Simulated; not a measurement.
# Ba2MgWO6: a trial structure relaxed, part 4 of 4

Aim: relax Ba2MgWO6 from this start, structure reported for this formula (Fm-3m, No. 225), and see where it ends.

DFT PBE, scalar-relativistic, plane waves, PAW. Earlier steps stand in the parts before.

### Step 5. Variant: dr2_threshold 1.0e-09

The input, input.yaml:

```yaml
crystal:
  lattice:
    - [0.0, 4.0872956173, 4.0872956173]
    - [4.0872956173, 0.0, 4.0872956173]
    - [4.0872956173, 4.0872956173, 0.0]
  atoms:
    - { symbol: Ba, position: [0.25, 0.25, 0.25] }
    - { symbol: Ba, position: [0.75, 0.75, 0.75] }
    - { symbol: Mg, position: [0.5, 0.5, 0.5] }
    - { symbol: W, position: [0.0, 0.0, 0.0] }
    - { symbol: O, position: [0.7620223068, 0.2379776932, 0.2379776932] }
    - { symbol: O, position: [0.2379776932, 0.7620223068, 0.2379776932] }
    - { symbol: O, position: [0.2379776932, 0.7620223068, 0.7620223068] }
    - { symbol: O, position: [0.7620223068, 0.2379776932, 0.7620223068] }
    - { symbol: O, position: [0.2379776932, 0.2379776932, 0.7620223068] }
    - { symbol: O, position: [0.7620223068, 0.7620223068, 0.2379776932] }
basis:
  ecutwfc: 420
kpoints:
  mp_grid: { grid: [6, 6, 6] }
hamiltonian:
  xc: pbe
scf:
  occupations: { method: gaussian, width: 0.02 }
  convergence: { dr2_threshold: 1.0e-09 }
output:
  forces: true
  eigenvalues: true
  stress: true
```

The run is started by

```bash
$ dft run input.yaml --threads 1 --pin off --max-ram 2560MiB --backend cpu --events-out ev --progress --plain --runs-dir out
```

The program printed:

```text
Warning: RAYON_NUM_THREADS=1 ignored (pool sized by the plan → 1); use --threads N
Engine: dft, aarch64-unknown-linux-gnu
Pseudopotentials: kind: paw
Pseudopotential: Ba, paw, valence charge 10, recommended cutoff 420 eV (normal), Ba.paw
Pseudopotential: Mg, paw, valence charge 10, recommended cutoff 420 eV (normal), Mg.paw
Pseudopotential: W, paw, valence charge 14, recommended cutoff 420 eV (normal), W.paw
Pseudopotential: O, paw, valence charge 6, recommended cutoff 420 eV (normal), O.paw
Functional definition: PBE
  parameter kappa = 0.804
  parameter beta = 0.06672455060314922
  exchange = pbe_x(kappa = kappa, mu = beta*pi^2/3)
  correlation = pbe_c(beta = beta)
Crystal: 10 atoms, lattice volume = 136.565 Å³
Basis set: ecut = 420 eV, 2685 PW (Γ), exchange–correlation on 80×80×80 points (8 copies of the dense FFT grid, shifted against one another)
Bands: 50, of which v1, the nominal top of the filled ones, is band 40 counted from 1 (39 counted from 0)
Symmetry: 48 space group operations
Space group: Fm-3m (ITA 225), of the structure as read, at distance tolerance 5.1e-5 Å
k-points: 16 of 216
Non-local potential: Ba, projectors of the file, l = 0: 3, l = 1: 2, l = 2: 2, l = 3: 2
Non-local potential: Mg, projectors of the file, l = 0: 3, l = 1: 2, l = 2: 1
Non-local potential: W, projectors of the file, l = 0: 3, l = 1: 2, l = 2: 2, l = 3: 1
Non-local potential: O, projectors of the file, l = 0: 2, l = 1: 2, l = 2: 1
PAW form: soft (Blöchl's): semilocal exchange-correlation on the pseudo side does not see the compensation charge
PAW one-centre angular grid: Ba, 194 points (default); XC on 64 Gauss nodes
PAW one-centre angular grid: Mg, 110 points (default); XC on 64 Gauss nodes
PAW one-centre angular grid: W, 590 points (default); XC on 64 Gauss nodes
PAW one-centre angular grid: O, 110 points (default); XC on 64 Gauss nodes
Initial density: superposition of atomic densities (neutral atoms: chi_scale 0, normalization atom), corrected by the library's trained network
Initial wavefunctions: pseudopotential atomic-orbital guess
Functional: x = pbe(κ = 0.804, μ = 0.2195149727645171), c = pbe(β = 0.06672455060314922)
SCF iter   1: F=—  HF=-27624.936114 eV  |F-HF|=—  |Δ(HF+E_count)|=         —  Δρ=8.70e-4  dr2=7.73e-4  ethr=1.77e-3  ⟨swp⟩=9.5  Hψ=3800  notcnv=0  defer=1
preconditioner: auto → Resta (q_TF=auto, 2.496 Å⁻¹)  ε∞=4.3  [insulator: Δε(μ)=2.898 eV  Ē_g=13.925 eV  σ=0.020 eV  W_gap=1.00  n_scr=26 (ndim 8)  ℏωp=25.4 eV  f_vac=0.000  D(μ)=0.00/eV (n_scr^D=0)  ε∞_Penn≈4.3]
SCF iter   2: F=—  HF=-27624.936888 eV  |F-HF|=—  |Δ(HF+E_count)|=   7.75e-4  Δρ=5.85e-4  dr2=5.93e-4  ethr=9.66e-7  ⟨swp⟩=3.0  Hψ=2133  notcnv=0  defer=36
SCF iter   3: F=—  HF=-27624.937105 eV  |F-HF|=—  |Δ(HF+E_count)|=   2.17e-4  Δρ=3.23e-4  dr2=7.66e-5  ethr=7.41e-7  ⟨swp⟩=2.0  Hψ=1211  notcnv=0  defer=26
automatic band count: iteration 3 solves 49 bands in place of 50: the levels show a gap, and the empty bands left out lie too high to hold charge; the band table lists the bands solved (type scf.n_extra_bands for more)
SCF iter   4: F=—  HF=-27624.937129 eV  |F-HF|=—  |Δ(HF+E_count)|=   2.38e-5  Δρ=7.32e-5  dr2=1.18e-5  ethr=9.57e-8  ⟨swp⟩=2.0  Hψ=1377  notcnv=0  defer=26
SCF iter   5: F=—  HF=-27624.937129 eV  |F-HF|=—  |Δ(HF+E_count)|=   1.81e-7  Δρ=4.95e-5  dr2=5.94e-6  ethr=1.48e-8  ⟨swp⟩=1.1  Hψ=753  notcnv=0  defer=26
SCF iter   6: F=—  HF=-27624.937131 eV  |F-HF|=—  |Δ(HF+E_count)|=   2.21e-6  Δρ=2.85e-5  dr2=1.85e-6  ethr=7.43e-9  ⟨swp⟩=2.1  Hψ=1181  notcnv=0  defer=26
SCF iter   7: F=—  HF=-27624.937131 eV  |F-HF|=—  |Δ(HF+E_count)|=   3.52e-7  Δρ=1.56e-5  dr2=4.38e-7  ethr=2.32e-9  ⟨swp⟩=2.2  Hψ=1303  notcnv=0  defer=26
SCF iter   8: F=—  HF=-27624.937131 eV  |F-HF|=—  |Δ(HF+E_count)|=   1.28e-7  Δρ=5.92e-6  dr2=5.90e-8  ethr=5.47e-10  ⟨swp⟩=2.0  Hψ=1060  notcnv=0  defer=26
SCF iter   9: F=-27624.937131 eV  HF=-27624.937131 eV  |F-HF|=2.36e-10  |Δ(HF+E_count)|=   1.90e-8  Δρ=4.81e-7  dr2=3.36e-10  ethr=1.25e-12  ⟨swp⟩=8.9  Hψ=4137  notcnv=0
SCF 1 converged in 9 iterations: F = -27624.937131 eV  dr2 = 3.36e-10
SCF converged after 9 iterations
Free energy (F): -27624.937131 eV
Harris-Foulkes:  -27624.937131 eV  (|F-HF|=2.36e-10)
Internal energy: -27624.937131 eV  (E = F + TS)
E sigma→0 (E₀):  -27624.937131 eV
Fermi energy:    11.012427 eV
--- Per-component energies (eV) ---
  E_band       = -492.924084
  E_kinetic    = 1917.900499
  E_local      = -5083.210388  (includes V_loc(G=0)·N_el)
  E_nonlocal   = 492.979520
  E_hartree    = 1867.484949
  E_xc         = -1080.459336
  E_vxc        = -1119.691085  (∫ρ·V_xc dr)
  E_paw        = -20252.785260  (= ΣΔE_a)
  E_vpaw       = -435.888000  (= ΣTr[D̂ρ^β])
  E_aug_tail   = 0.014493  (compensation charges beyond the density's cutoff)
  E_ewald      = -5486.861609
  E_smearing   = -0.000000  (= −TS)
  E_closure    = 0.000000  (closes the sum)
  Σ components = -27624.937131   (vs F -27624.937131, Δ=0.00e0)
--- Forces (eV/Å), atoms counted from 1 ---
  atom   1  Ba    -0.00000000    -0.00000000     0.00000000
  atom   2  Ba    -0.00000000    -0.00000000    -0.00000000
  atom   3  Mg     0.00000000    -0.00000000     0.00000000
  atom   4  W      0.00000000    -0.00000000     0.00000000
  atom   5  O     -0.00456573    -0.00000000    -0.00000000
  atom   6  O      0.00000000    -0.00456573     0.00000000
  atom   7  O      0.00456573     0.00000000    -0.00000000
  atom   8  O     -0.00000000     0.00456573     0.00000000
  atom   9  O     -0.00000000    -0.00000000    -0.00456573
  atom  10  O      0.00000000     0.00000000     0.00456573
  max |Σ_I F_I| component: 1.01e-17 eV/Å
--- Stress (GPa, compression-positive) ---
       -0.013023       0.000000       0.000000
        0.000000      -0.013023       0.000000
        0.000000       0.000000      -0.013023
  P = ⅓ Tr σ = -0.0130 GPa (-0.130 kbar)
--- Band table (eV; the first three rows and the last of 16) ---
  k-point 0: bands = ["-64.7490", "-63.3872", "-30.1455", "-30.1455", "-30.1455", "-28.9688", "-28.9688", "-28.9688", "-15.3594", "-15.1630", "-7.5317", "-6.8204", "-6.8204", "-6.3539", "-6.3539", "-6.3539", "-1.1175", "-1.1175", "-1.1175", "-0.5223", "-0.5223", "-0.5223", "4.4882", "5.7208", "5.7208", "6.4768", "6.4768", "6.4768", "7.1668", "7.1668", "7.1668", "8.4796", "8.4796", "8.4796", "9.2513", "9.2513", "9.2513", "9.5607", "9.5607", "9.5607", "12.7483", "12.7483", "12.7483", "14.5856", "14.5856", "15.9110", "16.0294", "16.0294", "16.0294"]
  k-point 1: bands = ["-64.7489", "-63.3872", "-30.1455", "-30.1455", "-30.1455", "-28.9688", "-28.9688", "-28.9688", "-15.3426", "-15.1734", "-7.5363", "-6.8538", "-6.8538", "-6.4537", "-6.3302", "-6.3302", "-1.0422", "-1.0422", "-0.9271", "-0.5222", "-0.5222", "-0.4292", "4.6664", "5.5982", "5.5982", "6.2552", "6.4091", "6.4091", "6.9292", "7.3412", "7.3412", "8.3156", "8.3156", "8.5368", "8.8641", "9.1731", "9.1731", "9.4446", "9.4446", "9.4898", "12.8066", "12.8545", "12.8545", "14.9347", "14.9347", "16.2224", "16.2787", "16.2787", "16.4180"]
  k-point 2: bands = ["-64.7489", "-63.3872", "-30.1455", "-30.1455", "-30.1455", "-28.9690", "-28.9688", "-28.9688", "-15.2999", "-15.2031", "-7.5371", "-6.9122", "-6.9122", "-6.6516", "-6.2911", "-6.2911", "-0.8620", "-0.8620", "-0.5481", "-0.5481", "-0.5141", "-0.2487", "5.0577", "5.3932", "5.3932", "5.8762", "6.2612", "6.2612", "6.4582", "7.6587", "7.6587", "8.0477", "8.0576", "8.0576", "8.6870", "9.0323", "9.0323", "9.2003", "9.2003", "9.3128", "12.9231", "13.0028", "13.0028", "15.7971", "15.7971", "16.7660", "16.7660", "16.8597", "16.9963"]
  k-point 15: bands = ["-64.7489", "-63.3872", "-30.1455", "-30.1455", "-30.1455", "-28.9690", "-28.9689", "-28.9688", "-15.2577", "-15.2282", "-7.5933", "-7.1766", "-6.8589", "-6.4494", "-6.4218", "-6.3578", "-0.5368", "-0.5031", "-0.4478", "-0.3603", "-0.3464", "-0.2670", "4.5241", "5.4154", "5.4324", "5.8012", "5.9986", "6.0708", "6.9791", "7.2220", "7.3566", "7.9213", "8.0270", "8.3943", "8.4748", "8.4799", "8.5188", "8.6845", "8.9277", "9.3621", "12.7337", "13.2658", "13.5499", "16.1284", "16.6746", "17.2191", "17.3141", "17.4937", "17.7526"]
```

It took 9.4 s on 1 thread of Arm Neoverse V1, shared host; peak memory 0.44 GiB.

```
    run     ending  energy change  pressure (GPa)  gap (eV)  force (eV/Å)  cycles   time
 step 4  converged              0             0.0      2.90          0.00       -   29 s
variant  converged   0.0 meV/atom             0.0      2.90          0.00       9  9.4 s
```

The changed convergence setting doesn't alter the result here (within 0.5 meV/atom).

### Step 6. Results

The summary covers parts 1 to 4. Changes of volume or cell count from the first structure of part 1.

Formation energies count from the elements, computed with the same settings in runs not shown here.

| quantity | value |
| --- | --- |
| cell (conventional) | a = 8.175 Å, b = 8.175 Å, c = 8.175 Å, α = 90.00°, β = 90.00°, γ = 90.00° |
| space group | Fm-3m (No. 225) |
| volume | 13.66 Å³/atom |
| gap on the mesh | 2.90 eV |
| formation energy from the elements | -2.742 eV/atom |

The space group stayed Fm-3m, and from the first guess the volume went from 13.35 to 13.66 Å³/atom. With -2.74 eV/atom it lies under the elements, which doesn't yet make it stable against other compounds of them. Spin-orbit coupling is left out, which matters for the bands of W.

These are semilocal Kohn-Sham gaps, which aren't the measured quantity. Such gaps usually fall short of the measured ones.
